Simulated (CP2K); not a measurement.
# TiSi (Amm2) in CP2K: equation of state

Aim: energy against volume of TiSi in PBE, for its equilibrium volume and stiffness.

All numbers are computed with CP2K 2026.2; they aren't measurements. Logs are shortened: lines on timing, memory, paths and dates and some standing lists are left out, and cuts for length are marked.

### 1 The crystal as given

It takes space group Amm2 (No. 38, orthorhombic). The conventional cell has a = 3.799 Å, b = 3.613 Å, c = 4.279 Å, α = 90.00°, β = 90.00°, γ = 90.00°. Ti (site symmetry mm2) has 8 Si at 2.62 to 2.90 Å and 4 Ti at 2.80 Å as nearest neighbours. Si (site symmetry mm2) is surrounded by 8 Ti at 2.62 to 2.90 Å and 4 Si at 2.80 Å.

The cell comes from a database or a generator and needn't be the stable form of this composition.

### 2 Single point, PBE, 14.68 Å³/atom

tisi_eos.inp reads:

```
&GLOBAL
  PROJECT tisi_eos
  RUN_TYPE ENERGY_FORCE
  PRINT_LEVEL LOW
&END GLOBAL
&FORCE_EVAL
  METHOD QS
  STRESS_TENSOR ANALYTICAL
  &DFT
    BASIS_SET_FILE_NAME BASIS_MOLOPT_UZH
    POTENTIAL_FILE_NAME POTENTIAL_UZH
    &MGRID
      CUTOFF 450
      REL_CUTOFF 60
      NGRIDS 4
    &END MGRID
    &QS
      METHOD GPW
      EPS_DEFAULT 1.0E-10
    &END QS
    &KPOINTS
      SCHEME MONKHORST-PACK 7 10 10
      GAMMA_CENTERED T
      SYMMETRY T
      SYMMETRY_BACKEND SPGLIB
    &END KPOINTS
    &SCF
      SCF_GUESS ATOMIC
      EPS_SCF 1.0E-6
      MAX_SCF 100
      ADDED_MOS 13
      CHOLESKY OFF
      EPS_EIGVAL 1.0E-7
      &DIAGONALIZATION ON
        ALGORITHM STANDARD
      &END DIAGONALIZATION
      &MIXING ON
        METHOD BROYDEN_MIXING
        ALPHA 0.4
        BETA 1.5
        NBUFFER 8
      &END MIXING
      &SMEAR ON
        METHOD FERMI_DIRAC
        ELECTRONIC_TEMPERATURE [K] 580.226
      &END SMEAR
    &END SCF
    &XC
      &XC_FUNCTIONAL
        &GGA_X_PBE
        &END GGA_X_PBE
        &GGA_C_PBE
        &END GGA_C_PBE
      &END XC_FUNCTIONAL
    &END XC
    &PRINT
      &KPOINTS ON
      &END KPOINTS
      &MULLIKEN ON
      &END MULLIKEN
      &MO ON
        ENERGIES T
        OCCUPATION_NUMBERS T
        &EACH
          QS_SCF 0
        &END EACH
        ADD_LAST NUMERIC
      &END MO
    &END PRINT
  &END DFT
  &SUBSYS
    &CELL
      A 3.7989490000 0.0000000000 0.0000000000
      B 0.0000000000 2.8002737365 0.0000000000
      C 0.0000000000 0.4689630455 2.7607257490
      PERIODIC XYZ
    &END CELL
    &COORD
      SCALED
      Ti  0.0000000000 0.0448360000 0.0448360000
      Si  0.5000000000 0.5566640000 0.5566640000
    &END COORD
    &KIND Ti
      BASIS_SET TZVP-MOLOPT-PBE-GTH-q12
      POTENTIAL GTH-PBE-q12
    &END KIND
    &KIND Si
      BASIS_SET TZVP-MOLOPT-PBE-GTH-q4
      POTENTIAL GTH-PBE-q4
    &END KIND
    &PRINT
      &ATOMIC_COORDINATES ON
      &END ATOMIC_COORDINATES
      &CELL ON
      &END CELL
    &END PRINT
  &END SUBSYS
  &PRINT
    &FORCES ON
    &END FORCES
    &STRESS_TENSOR ON
    &END STRESS_TENSOR
  &END PRINT
&END FORCE_EVAL
```

Potentials or basis: POTENTIAL_UZH Ti GTH-PBE-q12, Si GTH-PBE-q4; TZVP-MOLOPT-PBE-GTH basis.

Run with:

```
$ OMP_NUM_THREADS=1 cp2k.psmp -i tisi_eos.inp -o tisi_eos.out
```

tisi_eos.out:

```text

 CP2K| version string:                                       CP2K version 2026.2
 CP2K| Input file name                                              tisi_eos.inp

 GLOBAL| Force Environment number                                              1
 GLOBAL| Basis set file name                                    BASIS_MOLOPT_UZH
 GLOBAL| Potential file name                                       POTENTIAL_UZH
 GLOBAL| MM Potential file name                                     MM_POTENTIAL
 GLOBAL| Coordinate file name                                      __STD_INPUT__
 GLOBAL| Method name                                                        CP2K
 GLOBAL| Project name                                                   tisi_eos
 GLOBAL| Run type                                                   ENERGY_FORCE
 GLOBAL| FFT library                                                       FFTW3
[... 8 lines left out ...]
 GLOBAL| CPU model name                                                  UNKNOWN

 CELL| Volume [angstrom^3]:                                            29.368869
 CELL| Vector a [angstrom]:       3.799     0.000     0.000   |a| =     3.798949
 CELL| Vector b [angstrom]:       0.000     2.800     0.000   |b| =     2.800274
 CELL| Vector c [angstrom]:       0.000     0.469     2.761   |c| =     2.800274
 CELL| Angle (b,c), alpha [degree]:                                    80.359223
 CELL| Angle (a,c), beta  [degree]:                                    90.000000
 CELL| Angle (a,b), gamma [degree]:                                    90.000000
 CELL| Numerically orthorhombic:                                              NO
 CELL| Periodicity                                                           XYZ

 CELL_REF| Volume [angstrom^3]:                                        29.368869
 CELL_REF| Vector a [angstrom     3.799     0.000     0.000   |a| =     3.798949
 CELL_REF| Vector b [angstrom     0.000     2.800     0.000   |b| =     2.800274
 CELL_REF| Vector c [angstrom     0.000     0.469     2.761   |c| =     2.800274
 CELL_REF| Angle (b,c), alpha [degree]:                                80.359223
 CELL_REF| Angle (a,c), beta  [degree]:                                90.000000
 CELL_REF| Angle (a,b), gamma [degree]:                                90.000000
 CELL_REF| Numerically orthorhombic:                                          NO
 CELL_REF| Periodicity                                                       XYZ
[... 10 lines left out ...]

  Total number of            - Atomic kinds:                                   2
                             - Atoms:                                          2
                             - Shell sets:                                     2
                             - Shells:                                        18
                             - Primitive Cartesian functions:                 10
                             - Cartesian basis functions:                     59
                             - Spherical basis functions:                     52

  Maximum angular momentum of- Orbital basis functions:                        3
                             - Local part of the GTH pseudopotential:          2
                             - Non-local part of the GTH pseudopotential:      3

[... 99 lines left out ...]
     1 NoMix/Diag. 0.40E+00    5.4     0.89131154       -62.6264519417 -6.26E+01
     2 Broy./Diag. 0.40E+00    4.3     0.02514575       -62.5793317330  4.71E-02
     3 Broy./Diag. 0.40E+00    4.3     0.02803837       -62.2072034867  3.72E-01
     4 Broy./Diag. 0.40E+00    4.3     0.01599729       -62.0123824624  1.95E-01
     5 Broy./Diag. 0.40E+00    4.3     0.00167544       -62.0509314339 -3.85E-02
     6 Broy./Diag. 0.40E+00    4.3     0.00112366       -62.0389660009  1.20E-02
     7 Broy./Diag. 0.40E+00    4.3     0.00070764       -62.0402923130 -1.33E-03
     8 Broy./Diag. 0.40E+00    4.3     0.00025774       -62.0404618866 -1.70E-04
     9 Broy./Diag. 0.40E+00    4.3     0.00016127       -62.0412495961 -7.88E-04
    10 Broy./Diag. 0.40E+00    4.3     0.00001366       -62.0412986849 -4.91E-05
    11 Broy./Diag. 0.40E+00    4.3     0.00001282       -62.0413771701 -7.85E-05
    12 Broy./Diag. 0.40E+00    4.3     0.00000098       -62.0413815169 -4.35E-06

  *** SCF run converged in    12 steps ***

  Electronic density on regular grids:        -15.9999999990        0.0000000010
  Core density on regular grids:               15.9999999987       -0.0000000013
  Total charge density on r-space grids:       -0.0000000003
  Total charge density g-space grids:          -0.0000000003

  Overlap energy of the core charge distribution:               0.00000000000000
  Self energy of the core charge distribution:               -116.88449589727462
  Core Hamiltonian energy:                                     29.43400229144899
  Hartree energy:                                              34.02222449122234
  Exchange-correlation energy:                                 -8.61279509016504
  Electronic entropic energy:                                  -0.00031731195142
  Fermi energy:                                                 0.40978098362715

  Total energy:                                               -62.04138151690733
  Total energy (extrapolated to T->0):                        -62.04122286093162

 MO| EIGENVALUES AND OCCUPATION NUMBERS FOR K POINT 1
 MO|
 MO|  Index      Eigenvalue [a.u.]        Eigenvalue [eV]             Occupation
 MO|      1              -1.667158             -45.365666               2.000000
 MO|      2              -0.804040             -21.879046               2.000000
 MO|      3              -0.801867             -21.819910               2.000000
 MO|      4              -0.801663             -21.814350               2.000000
 MO|      5               0.173346               4.716973               2.000000
 MO|      6               0.273835               7.451431               2.000000
[... 364 lines left out ...]
 MO|     20               1.145371              31.167128               0.000000
 MO|     21               1.162542              31.634385               0.000000
 MO| Sum:                                                              15.999990
 MO| E(Fermi):            0.409781 a.u.         11.150708 eV

 [... the levels of further k-points ...]

 !-----------------------------------------------------------------------------!
                     Mulliken Population Analysis

 #  Atom  Element  Kind  Atomic population                           Net charge
       1     Ti       1         11.679085                              0.320915
       2     Si       2          4.320915                             -0.320915
 # Total charge                             16.000000                  0.000000

 !-----------------------------------------------------------------------------!

 ENERGY| Total FORCE_EVAL ( QS ) energy [hartree]            -62.041383836679842

 FORCES| Atomic forces [hartree/bohr]
 FORCES|   Atom     x               y               z               |f|
 FORCES|      1 -1.50778754E-14  1.09842555E-03  9.27573939E-04   1.43768289E-03
 FORCES|      2  7.68246226E-15 -6.98874629E-04 -5.90170894E-04   9.14728064E-04
 FORCES| Sum    -7.39541316E-15  3.99550923E-04  3.37403045E-04
 FORCES| Total atomic force                                       5.22954830E-04

 STRESS| Analytical stress tensor [bar]
 STRESS|                        x                   y                   z
 STRESS|      x        4.58993967944E+03  -8.37159292448E-03   9.91341828377E-03
 STRESS|      y       -8.37159292448E-03  -7.53436174720E+03  -7.77234366603E+03
 STRESS|      z        9.91341828377E-03  -7.77234366603E+03  -4.89404261919E+03
 STRESS| 1/3 Trace                                            -2.61282156232E+03
 STRESS| Determinant                                          -1.08028079310E+11

 STRESS| Eigenvectors and eigenvalues of the analytical stress tensor [bar]
 STRESS|                        1                   2                   3
 STRESS| Eigenvalues  -1.40978655028E+04   1.66946113638E+03   4.58993967950E+03
 STRESS|      x           0.000000000001     -0.000004442881      0.999999999990
 STRESS|      y           0.764020644906     -0.645191796406     -0.000002866511
 STRESS|      z           0.645191796412      0.764020644898      0.000003394453
```

Wall time 62 s (1 thread of Arm Neoverse V2, shared host); peak memory 0.31 GiB.

Results:

- Free energy: -1688.2319 eV
- Pressure: -0.3 GPa
- Largest force: 0.074 eV/Å
- Band gap on the k mesh: none (metal or under the smearing width)
- Mulliken charges: Ti +0.32; Si -0.32 e

Caveat: Mulliken charges move with the basis; the basis of atomic orbitals isn't converged, which shifts pressures, moduli and gaps.

### 3 Single point, PBE, 14.39 Å³/atom (volume scaled by 0.98)

tisi_eos.inp, as its differences from that of step 2:

```diff
@@ -11,2 +11,3 @@
     POTENTIAL_FILE_NAME POTENTIAL_UZH
+    WFN_RESTART_FILE_NAME previous-RESTART.kp
     &MGRID
@@ -27,3 +28,3 @@
     &SCF
-      SCF_GUESS ATOMIC
+      SCF_GUESS RESTART
       EPS_SCF 1.0E-6
@@ -72,5 +73,5 @@
     &CELL
-      A 3.7989490000 0.0000000000 0.0000000000
-      B 0.0000000000 2.8002737365 0.0000000000
-      C 0.0000000000 0.4689630455 2.7607257490
+      A 3.7734519297 0.0000000000 0.0000000000
+      B 0.0000000000 2.7814793867 0.0000000000
+      C 0.0000000000 0.4658155477 2.7421968300
       PERIODIC XYZ
```

Potentials or basis: POTENTIAL_UZH Ti GTH-PBE-q12, Si GTH-PBE-q4; TZVP-MOLOPT-PBE-GTH basis.

Run with:

```
$ OMP_NUM_THREADS=1 cp2k.psmp -i tisi_eos.inp -o tisi_eos.out
```

Run time: 55 s. Hardware: 1 thread of Arm Neoverse V2, shared host; peak memory 0.31 GiB.

The run converged. Its results:

```yaml
Free_energy: -1688.2277 eV
Pressure: 2.6 GPa
Largest_force: 0.079 eV/Å
Band_gap_on_the_k_mesh: none (metal or under the smearing width)
Mulliken_charges: Ti +0.34; Si -0.34 e
```

Caveat: Mulliken charges move with the basis; the basis of atomic orbitals isn't converged, which shifts pressures, moduli and gaps.

### 4 Single point, PBE, 14.98 Å³/atom (volume scaled by 1.02)

tisi_eos.inp, as its differences from that of step 3:

```diff
@@ -73,5 +73,5 @@
     &CELL
-      A 3.7734519297 0.0000000000 0.0000000000
-      B 0.0000000000 2.7814793867 0.0000000000
-      C 0.0000000000 0.4658155477 2.7421968300
+      A 3.8241083359 0.0000000000 0.0000000000
+      B 0.0000000000 2.8188191361 0.0000000000
+      C 0.0000000000 0.4720688515 2.7790092338
       PERIODIC XYZ
```

Run with:

```
$ OMP_NUM_THREADS=1 cp2k.psmp -i tisi_eos.inp -o tisi_eos.out
```

Run time: 54 s. Hardware: 1 thread of Arm Neoverse V2, shared host; peak memory 0.3 GiB.

Results (log left out):

```
Free energy            : -1688.2261 eV
Pressure               : -2.9 GPa
Largest force          : 0.069 eV/Å
Band gap on the k mesh : none (metal or under the smearing width)
Mulliken charges       : Ti +0.30; Si -0.30 e
```

Caveat: Mulliken charges move with the basis; the basis of atomic orbitals isn't converged, which shifts pressures, moduli and gaps.

### 5 Single point, PBE, 14.10 Å³/atom (volume scaled by 0.96)

tisi_eos.inp, as its differences from that of step 4:

```diff
@@ -73,5 +73,5 @@
     &CELL
-      A 3.8241083359 0.0000000000 0.0000000000
-      B 0.0000000000 2.8188191361 0.0000000000
-      C 0.0000000000 0.4720688515 2.7790092338
+      A 3.7476055574 0.0000000000 0.0000000000
+      B 0.0000000000 2.7624275602 0.0000000000
+      C 0.0000000000 0.4626249301 2.7234140704
       PERIODIC XYZ
```

Run with:

```
$ OMP_NUM_THREADS=1 cp2k.psmp -i tisi_eos.inp -o tisi_eos.out
```

It took 57 s on 1 thread of Arm Neoverse V2, shared host; peak memory 0.31 GiB.

Results (log left out):

```yaml
Free_energy: -1688.2127 eV
Pressure: 5.8 GPa
Largest_force: 0.084 eV/Å
Band_gap_on_the_k_mesh: none (metal or under the smearing width)
Mulliken_charges: Ti +0.36; Si -0.36 e
```

Caveat: Mulliken charges move with the basis; the basis of atomic orbitals isn't converged, which shifts pressures, moduli and gaps.

### 6 Single point, PBE, 15.27 Å³/atom (volume scaled by 1.04)

tisi_eos.inp, as its differences from that of step 5:

```diff
@@ -73,5 +73,5 @@
     &CELL
-      A 3.7476055574 0.0000000000 0.0000000000
-      B 0.0000000000 2.7624275602 0.0000000000
-      C 0.0000000000 0.4626249301 2.7234140704
+      A 3.8489409040 0.0000000000 0.0000000000
+      B 0.0000000000 2.8371236694 0.0000000000
+      C 0.0000000000 0.4751343196 2.7970552540
       PERIODIC XYZ
```

Potentials or basis: POTENTIAL_UZH Ti GTH-PBE-q12, Si GTH-PBE-q4; TZVP-MOLOPT-PBE-GTH basis.

Run with:

```
$ OMP_NUM_THREADS=1 cp2k.psmp -i tisi_eos.inp -o tisi_eos.out
```

It took 53 s on 1 thread of Arm Neoverse V2, shared host; peak memory 0.31 GiB.

It converged, with:

```yaml
Free_energy: -1688.2120 eV
Pressure: -5.2 GPa
Largest_force: 0.035 eV/Å
Band_gap_on_the_k_mesh: none (metal or under the smearing width)
Mulliken_charges: Ti +0.29; Si -0.29 e
```

Caveat: Mulliken charges move with the basis; the basis of atomic orbitals isn't converged, which shifts pressures, moduli and gaps.

### 7 Single point, PBE, 13.80 Å³/atom (volume scaled by 0.94)

tisi_eos.inp, as its differences from that of step 6:

```diff
@@ -73,5 +73,5 @@
     &CELL
-      A 3.8489409040 0.0000000000 0.0000000000
-      B 0.0000000000 2.8371236694 0.0000000000
-      C 0.0000000000 0.4751343196 2.7970552540
+      A 3.7213976681 0.0000000000 0.0000000000
+      B 0.0000000000 2.7431092529 0.0000000000
+      C 0.0000000000 0.4593896849 2.7043685937
       PERIODIC XYZ
```

Run with:

```
$ OMP_NUM_THREADS=1 cp2k.psmp -i tisi_eos.inp -o tisi_eos.out
```

Wall time 63 s (1 thread of Arm Neoverse V2, shared host); peak memory 0.31 GiB.

It converged, with:

* Free energy: -1688.1851 eV
* Pressure: 9.3 GPa
* Largest force: 0.088 eV/Å
* Band gap on the k mesh: none (metal or under the smearing width)
* Mulliken charges: Ti +0.38; Si -0.38 e

Caveat: Mulliken charges move with the basis; the basis of atomic orbitals isn't converged, which shifts pressures, moduli and gaps.

### 8 Single point, PBE, 15.57 Å³/atom (volume scaled by 1.06)

tisi_eos.inp, as its differences from that of step 7:

```diff
@@ -73,5 +73,5 @@
     &CELL
-      A 3.7213976681 0.0000000000 0.0000000000
-      B 0.0000000000 2.7431092529 0.0000000000
-      C 0.0000000000 0.4593896849 2.7043685937
+      A 3.8734571121 0.0000000000 0.0000000000
+      B 0.0000000000 2.8551950080 0.0000000000
+      C 0.0000000000 0.4781607344 2.8148713729
       PERIODIC XYZ
```

Run with:

```
$ OMP_NUM_THREADS=1 cp2k.psmp -i tisi_eos.inp -o tisi_eos.out
```

Wall time 52 s (1 thread of Arm Neoverse V2, shared host); peak memory 0.31 GiB.

The run converged. Its results:

| Property | Result |
| --- | --- |
| Free energy | -1688.1891 eV |
| Pressure | -7.3 GPa |
| Largest force | 0.031 eV/Å |
| Band gap on the k mesh | none (metal or under the smearing width) |
| Mulliken charges | Ti +0.27; Si -0.27 e |

Caveat: Mulliken charges move with the basis; the basis of atomic orbitals isn't converged, which shifts pressures, moduli and gaps.

### 9 Equation of state, PBE

Potentials or basis: POTENTIAL_UZH Ti GTH-PBE-q12, Si GTH-PBE-q4; TZVP-MOLOPT-PBE-GTH basis.

No new run: the results of the series are fitted here.

What came out:

* Equilibrium volume: 14.66 Å³/atom
* Bulk modulus at fixed shape and positions: 136 GPa
* Pressure derivative of the bulk modulus: 4.3 (rough: it moves with the points fitted)

Energy against volume, from the lowest point:
```tsv
volume (Å³/atom)	energy (meV/atom)
13.803	23.43
14.097	9.62
14.391	2.12
14.684	0.00
14.978	2.90
15.272	9.95
15.566	21.42
```

Caveat: the cell was scaled at fixed shape and fractional positions, which overstates the stiffness of a crystal with free parameters, most of all of layers and chains; the basis of atomic orbitals isn't converged, which shifts pressures, moduli and gaps.
